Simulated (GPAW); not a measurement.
The system is Sn.

```xyz
1
Lattice="-1.7265 1.7755 2.3383 1.7265 -1.7755 2.3383 1.7265 1.7755 -2.3383" Properties=species:S:1:pos:R:3 pbc="T T T"
Sn    0.0000    0.0000    0.0000
```

This isn't the form of Sn at room conditions, which is tetragonal (white tin).

| Item | Value |
| --- | --- |
| Program | GPAW 26.7.0 |
| Task | relaxation of cell and atoms |
| Functional | PBEsol |
| Dispersion | D3 |
| Potentials or basis | PAW data sets generated in the run's folder for this functional |
| Cutoff | 600 eV |
| Basis | pw |
| k mesh | 8 × 8 × 8 |
| Occupations | fermi-dirac, width 0.05 eV |
| Spin | no spin polarisation |

At the start: pressure -4.9 GPa; volume 28.67 Å³/atom.

Problem. Where does the relaxation end?

Solution. Over 20 steps the energy falls by 54.7 meV/atom and the volume is 25.81 Å³/atom (-10.0 %); space group Immm (No. 71, to 0.05 Å).

The path:
| step | energy change (eV) | largest force (eV/Å) | pressure (GPa) | volume (Å³) |
| --- | --- | --- | --- | --- |
| 1 | 0.0000 | 0.0000 | -4.87 | 28.67 |
| 2 | -0.0276 | 0.0000 | -3.44 | 27.62 |
| 3 | -0.0501 | 0.0000 | 0.67 | 25.47 |
| 4 | -0.0514 | 0.0000 | 0.08 | 25.71 |
| 5 | -0.0534 | 0.0000 | -0.37 | 25.87 |
| 6 | -0.0546 | 0.0000 | -0.34 | 25.84 |
| 7 | -0.0549 | 0.0000 | -0.11 | 25.73 |
| 8 | -0.0552 | 0.0000 | 0.20 | 25.59 |
| 9 | -0.0556 | 0.0000 | 0.46 | 25.49 |
| 10 | 0.0434 | 0.0000 | 9.33 | 22.52 |
| 11 | -0.0599 | 0.0000 | 1.74 | 24.88 |
| 12 | -0.0537 | 0.0000 | -0.63 | 26.08 |
| 13 | -0.0535 | 0.0000 | -0.82 | 26.18 |
| 14 | -0.0513 | 0.0000 | -0.11 | 25.85 |
| 15 | -0.0538 | 0.0000 | -0.35 | 25.94 |
| 16 | -0.0542 | 0.0000 | -0.39 | 25.97 |
| 17 | -0.0535 | 0.0000 | -0.47 | 26.03 |
| 18 | -0.0545 | 0.0000 | -0.32 | 25.94 |
| 19 | -0.0546 | 0.0000 | -0.25 | 25.91 |
| 20 | -0.0547 | 0.0000 | 0.00 | 25.81 |

Final structure:
```
CELL_PARAMETERS angstrom
-1.62407 1.75269 2.26689
1.62407 -1.75269 2.26689
1.62407 1.75269 -2.26689
ATOMIC_POSITIONS crystal
Sn 0.00000 0.00000 0.00000
```

Caveat: the real-space grid changes only in steps as the cell moves; pairwise dispersion overbinds metals, which lowers pressure and volume.

Cost: the PBEsol+D3 cell relaxation behind this took 4 min of wall time on one thread of Arm Neoverse V2. The host was shared, so the time is rough.
